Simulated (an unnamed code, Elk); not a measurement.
# Density of states of Na2S

```
Na S
1.0
     0.00000    3.26300    3.26300
     3.26300    0.00000    3.26300
     3.26300    3.26300    0.00000
Na S
2 1
Direct
  0.25000 0.25000 0.25000
  0.75000 0.75000 0.75000
  0.00000 0.00000 0.00000
```

The cell is COD entry 1011374, as deposited and not checked against the literature; nothing was relaxed.

Level of theory: DFT, PBE, all-electron APW+lo, Dirac cores, scalar-relativistic bands in Elk 11.2.3 with local patches.

Settings: a Γ-centred 7×7×7 k mesh, Fermi–Dirac smearing of 0.0272 eV, R·Kmax = 8 on the mean sphere radius, lmax = 10, no spin polarisation; Elk's stock basis has no local orbital for empty d or f shells, so empty levels can lie too high; the unnamed code's LAPW agrees with Elk's plain run of this crystal within 0.15 eV in the gap (where the two part, Elk's levels and gaps are left out).

**Question.** Which of the resolved shells contributes most in the top eV of the valence band?

**Answer.** S p, with 53 % of all states there; Na p follows with 2 %.

**Question.** Tabulate the density of states.

**Answer.** States per eV and cell, averaged over 0.4 eV, from -10.5 to 7.0 eV, with energies (bin centres) from the valence-band top; empty bins are left out. The partial columns, the largest 4 alone, are parts inside the muffin-tin spheres by angular momentum, or the part between the spheres (interstitial), summed over atoms of an element.
```json
{"E (eV)": "-10.5", "total": "0.05", "interstitial": "0.01", "S p": "0.00", "S s": "0.04", "Na s": "0.00"}
{"E (eV)": "-10.1", "total": "2.73", "interstitial": "0.65", "S p": "0.00", "S s": "2.05", "Na s": "0.01"}
{"E (eV)": "-9.7", "total": "2.40", "interstitial": "0.56", "S p": "0.00", "S s": "1.81", "Na s": "0.01"}
{"E (eV)": "-1.6", "total": "1.53", "interstitial": "0.79", "S p": "0.64", "S s": "0.00", "Na s": "0.07"}
{"E (eV)": "-1.2", "total": "3.10", "interstitial": "1.57", "S p": "1.32", "S s": "0.01", "Na s": "0.14"}
{"E (eV)": "-0.8", "total": "2.35", "interstitial": "1.08", "S p": "1.15", "S s": "0.01", "Na s": "0.06"}
{"E (eV)": "-0.4", "total": "5.24", "interstitial": "2.21", "S p": "2.83", "S s": "0.00", "Na s": "0.04"}
{"E (eV)": "0.0", "total": "3.31", "interstitial": "1.34", "S p": "1.86", "S s": "0.00", "Na s": "0.01"}
{"E (eV)": "0.3", "total": "0.03", "interstitial": "0.01", "S p": "0.02", "S s": "0.00", "Na s": "0.00"}
{"E (eV)": "2.7", "total": "0.01", "interstitial": "0.01", "S p": "0.00", "S s": "0.00", "Na s": "0.00"}
{"E (eV)": "3.0", "total": "0.06", "interstitial": "0.04", "S p": "0.01", "S s": "0.01", "Na s": "0.01"}
{"E (eV)": "3.4", "total": "0.14", "interstitial": "0.09", "S p": "0.02", "S s": "0.01", "Na s": "0.02"}
{"E (eV)": "3.8", "total": "0.29", "interstitial": "0.20", "S p": "0.03", "S s": "0.02", "Na s": "0.02"}
{"E (eV)": "4.2", "total": "0.86", "interstitial": "0.63", "S p": "0.08", "S s": "0.04", "Na s": "0.04"}
{"E (eV)": "4.6", "total": "1.54", "interstitial": "1.16", "S p": "0.14", "S s": "0.06", "Na s": "0.07"}
{"E (eV)": "5.0", "total": "1.76", "interstitial": "1.32", "S p": "0.16", "S s": "0.06", "Na s": "0.09"}
{"E (eV)": "5.4", "total": "0.52", "interstitial": "0.39", "S p": "0.05", "S s": "0.02", "Na s": "0.03"}
{"E (eV)": "5.7", "total": "0.25", "interstitial": "0.18", "S p": "0.03", "S s": "0.01", "Na s": "0.02"}
{"E (eV)": "6.1", "total": "1.86", "interstitial": "1.29", "S p": "0.16", "S s": "0.04", "Na s": "0.21"}
{"E (eV)": "6.5", "total": "2.07", "interstitial": "1.42", "S p": "0.15", "S s": "0.03", "Na s": "0.25"}
{"E (eV)": "6.9", "total": "1.12", "interstitial": "0.77", "S p": "0.08", "S s": "0.01", "Na s": "0.12"}
```

Wall times with 3 atoms in the input: unnamed code, 4.5 s on one thread (processor not recorded). The unnamed code was a development build.
